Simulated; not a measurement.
## Si under changes of volume

One of the cells (14.950 Å³/atom); the others are scaled copies at fixed shape and fractional positions:

```
Si
1.0
    -2.37137    2.37137    1.32927
     2.37137   -2.37137    1.32927
     2.37137    2.37137   -1.32927
Si
2
Direct
  0.50000 0.50000 0.00000
  0.25000 0.75000 0.50000
```

This isn't the form of Si at room conditions, which is diamond.

* Program: an electronic-structure code
* Functional: r2SCAN
* Potentials or basis: built-in PAW
* Cutoff: 500 eV (not typed: the program's choice for these potentials)
* k mesh: 11 × 11 × 11
* Occupations: fermi-dirac, width 0.05 eV
* Spin: no spin polarisation

| volume (Å³/atom) | energy over the lowest point (meV/atom) | pressure (GPa) |
| --- | --- | --- |
| 14.053 | ? | ? |
| 14.352 | 21.30 | 7.9 |
| 14.651 | 9.29 | 5.0 |
| 14.950 | 2.35 | 2.4 |
| 15.249 | 0.00 | 0.1 |
| 15.548 | 1.75 | -2.0 |
| 15.847 | 7.18 | -3.8 |

Q: What does the run at 14.053 Å³/atom give?

A: Energy over the lowest point 38.95 meV/atom; pressure 11.1 GPa.

Worked out: A Birch-Murnaghan fit of order 3 (a polynomial in V^(-2/3)) to the other rows has its minimum at 15.27 Å³/atom with B0 = V·E''(V) = 111 GPa and B' = 4.5 at fixed shape and positions, which overstates the stiffness. It gives 38.99 meV/atom at 14.053 Å³/atom, against the run's 38.95, and -dE/dV = 11.1 GPa, against 11.1.

Energies are extrapolated to zero smearing.

Caveats: the PAW data sets come from PBE, with cores solved anew for the run's functional, which leaves a small shift of forces and pressure.

Cost: 7 timed runs behind this (r2SCAN single point; inputs of 2 atoms) took 2.3 to 3.2 s of wall time each (median 2.7 s), on 2 threads of AMD EPYC 7R13 (Zen 3). Launch command: `dft run input.yaml --threads 2 --pin off --max-ram 5632MiB --backend cpu --events-out ev --progress --plain --runs-dir out`. The hosts were shared, and the program was a development build.
